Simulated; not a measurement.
Structure from Materials Project entry mp-10157 (possibly hypothetical), not relaxed further.

Input and log of a run on K: DFT, r2SCAN, all-electron LAPW, scalar-relativistic.

Command: `dft run input.yaml --threads 1 --pin off --max-ram 2048MiB --backend cpu --events-out ev --progress --plain --runs-dir out` The run took 2.8 s on 1 thread of Intel(R) Xeon(R) Platinum 8488C (Sapphire Rapids), with other jobs on the host.

```yaml
crystal:
  lattice:
    - [0.0, 3.391872818, 3.391872818]
    - [3.391872818, 0.0, 3.391872818]
    - [3.391872818, 3.391872818, 0.0]
  atoms:
    - { symbol: K, position: [0.0, 0.0, 0.0] }
kpoints:
  mp_grid: { grid: [11, 11, 11] }
  band_path:
    path:
      - [0.0, 0.0, 0.0]
      - [0.5, 0.0, 0.5]
      - [0.625, 0.25, 0.625]
      - [0.375, 0.375, 0.75]
      - [0.0, 0.0, 0.0]
      - [0.5, 0.5, 0.5]
      - [0.5, 0.25, 0.75]
      - [0.5, 0.0, 0.5]
    npoints: 14
scf:
  occupations: { method: fermi_dirac, width: 0.05 }
hamiltonian:
  xc: r2scan
  pseudopotentials: { kind: all_electron, lapw: { basis_error: 0.001 } }
output:
  forces: true
  stress: true
  eigenvalues: true
  populations: true
  dos: { projected: true, de: 0.2, e_range: [-14, 8] }
```

What the program printed:

```
K: projections on atomic orbitals take those of the free atom 1s2 2s2 2p6 3s2 3p6 4s1, of charge +0.00 (hamiltonian.pseudopotentials.projection_atoms)
LAPW: plane waves up to 3.550 Å⁻¹, error target 1.0e-3 eV per atom; small_component_spin mean_spin; K in spheres of 2.398 Å, 9 of its electrons in bands, Dirac shells []
Engine: dft
Pseudopotentials: kind: all_electron
Pseudopotential: K, LAPW, valence charge 9, Koelling and Harmon's equation, gaussian nucleus
Functional definition: r2SCAN
  parameter k0 = 0.174
  parameter k1 = 0.065
  parameter a1 = 4.9479
  exchange = r2scan_x(k0 = k0, k1 = k1, a1 = a1)
  correlation = r2scan_c
Crystal: 1 atoms, lattice volume = 78.046 Å³
Basis set: ecut = 48.02665723899094 eV, 59 PW (Γ), exchange–correlation at level 3
Bands: 9, of which v1, the nominal top of the filled ones, is band 5 counted from 1 (4 counted from 0)
Symmetry: 48 space group operations
Space group: Fm-3m (ITA 225), of the structure as read, at distance tolerance 4.3e-5 Å
k-points: 56 of 1331
Non-local potential: K, projectors of the file, none
Initial density: superposition of atomic densities (chi_scale 0.1, normalization cell)
Initial wavefunctions: plane waves of lowest kinetic energy (no species holds an atomic orbital)
Functional: x = r2scan, c = r2scan; τ floored in thin density (d = 2e-4 eV/Å³)
iter 1 solved again at ethr=3.57e-5 eV; its pass at ethr=1.00e-1 eV (dr2=3.22e-3 eV) is discarded
SCF iter   1: F=—  HF=-16389.677985 eV  |F-HF|=—  |Δ(HF+E_count)|=         —  Δρ=1.36e-3  dr2=3.21e-3  dr2_τ=2.54e-4  ethr=3.57e-5  ⟨swp⟩=4.4  Hψ=4158  notcnv=0
preconditioner: auto → Kerker (q_TF=auto, 1.903 Å⁻¹)  [metal: Δε(μ)=0.081 eV  Ē_g=4.349 eV  σ=0.050 eV  W_gap=0.37  n_scr=14 (ndim 8)  ℏωp=4.2 eV  f_vac=0.000  D(μ)=0.85/eV (n_scr^D=0)]
SCF iter   2: F=—  HF=-16389.691429 eV  |F-HF|=—  |Δ(HF+E_count)|=   1.34e-2  Δρ=1.06e-3  dr2=2.27e-3  dr2_τ=1.90e-4  ethr=3.57e-5  ⟨swp⟩=2.1  Hψ=1804  notcnv=0
SCF iter   3: F=—  HF=-16389.695044 eV  |F-HF|=—  |Δ(HF+E_count)|=   3.61e-3  Δρ=5.53e-4  dr2=7.44e-4  dr2_τ=9.65e-6  ethr=2.53e-5  ⟨swp⟩=2.3  Hψ=1954  notcnv=0
SCF iter   4: F=—  HF=-16389.695340 eV  |F-HF|=—  |Δ(HF+E_count)|=         —  Δρ=2.68e-4  dr2=1.91e-4  dr2_τ=2.42e-6  ethr=8.27e-6  ⟨swp⟩=2.1  Hψ=1744  notcnv=0
the basis was enlarged: its passes take 120.0 KiB over the memory plan, 1 of 1 planned eigensolver slots
iter 5 solved again at ethr=9.73e-8 eV; its pass at ethr=2.12e-6 eV (dr2=8.76e-6 eV) is discarded
SCF iter   5: F=—  HF=-16389.695395 eV  |F-HF|=—  |Δ(HF+E_count)|=   5.50e-5  Δρ=5.99e-5  dr2=8.78e-6  dr2_τ=9.90e-7  ethr=9.73e-8  ⟨swp⟩=2.0  Hψ=2751  notcnv=0
SCF iter   6: F=—  HF=-16389.695399 eV  |F-HF|=—  |Δ(HF+E_count)|=   3.26e-6  Δρ=1.75e-5  dr2=3.13e-7  dr2_τ=6.42e-10  ethr=9.73e-8  ⟨swp⟩=2.5  Hψ=1764  notcnv=0
SCF iter   7: F=-16389.695399 eV  HF=-16389.695399 eV  |F-HF|=1.44e-8  |Δ(HF+E_count)|=   6.52e-7  Δρ=2.05e-6  dr2=4.33e-9  dr2_τ=3.05e-12  ethr=3.48e-9  ⟨swp⟩=2.7  Hψ=1762  notcnv=0
SCF 1 converged in 7 iterations: F = -16389.695399 eV  dr2 = 4.33e-9
NSCF: frozen V_eff on 99 k-points
SCF converged after 7 iterations
Free energy (F): -16389.695399 eV
Harris-Foulkes:  -16389.695399 eV  (|F-HF|=1.44e-8)
Internal energy: -16389.688638 eV  (E = F + TS)
E sigma→0 (E₀):  -16389.692019 eV
Entropy (-TS):   -0.006761 eV (-6.761 meV/atom)
Fermi energy:    1.760866 eV
--- Per-component energies (eV) ---
  E_band       = -150.469443
  E_kinetic    = 16502.512761
  E_xc         = -914.539708
  E_electrostatic = -31977.661692  (all electrons and nuclei)
  E_smearing   = -0.006761  (= −TS)
  E_closure    = 0.000000  (closes the sum)
  Σ components = -16389.695399   (vs F -16389.695399, Δ=0.00e0)
  Basis errors (estimates in eV, not in F): energy 2.2e-4 per atom: plane waves 1.9e-4 (1.0e-4 summed), levels above the bands 6.3e-51, relativity 4.9e-8, radial functions 3.2e-5, core shells 1.1e-12; eigenvalues (radial functions only) 5.8e-6; not estimated: angular momenta, meshes, grids; target (lapw.basis_error) 1.0e-3; muffin-tin radii K 2.398 Å
--- Forces (eV/Å), atoms counted from 1 ---
  atom   1  K     -0.00000000    -0.00000000    -0.00000000
  max |Σ_I F_I| component: 7.19e-33 eV/Å
--- Stress (GPa, compression-positive) ---
       -0.053022       0.000000       0.000000
        0.000000      -0.053022       0.000000
        0.000000       0.000000      -0.053022
  P = ⅓ Tr σ = -0.0530 GPa (-0.530 kbar)
--- Band table (eV; the first three rows and the last of 56) ---
  k-point 0: bands = ["-31.9038", "-14.5711", "-14.5711", "-14.5711", "-0.4798", "6.3456", "6.3456", "6.3456", "7.6322"]
  k-point 1: bands = ["-31.9036", "-14.5756", "-14.5717", "-14.5717", "-0.3808", "6.0355", "6.3815", "6.3815", "7.5393"]
  k-point 2: bands = ["-31.9030", "-14.5877", "-14.5734", "-14.5734", "-0.0882", "5.3325", "6.4297", "6.4297", "7.4194"]
  k-point 55: bands = ["-31.8999", "-14.6096", "-14.6065", "-14.5909", "3.0988", "3.4819", "3.6520", "5.2610", "7.7929"]
--- Löwdin populations: 1 site ---
  site symbol       q [e]
     0      K     18.9446
  spilling = 0.002917 (of n_electrons = 19.000000)
```
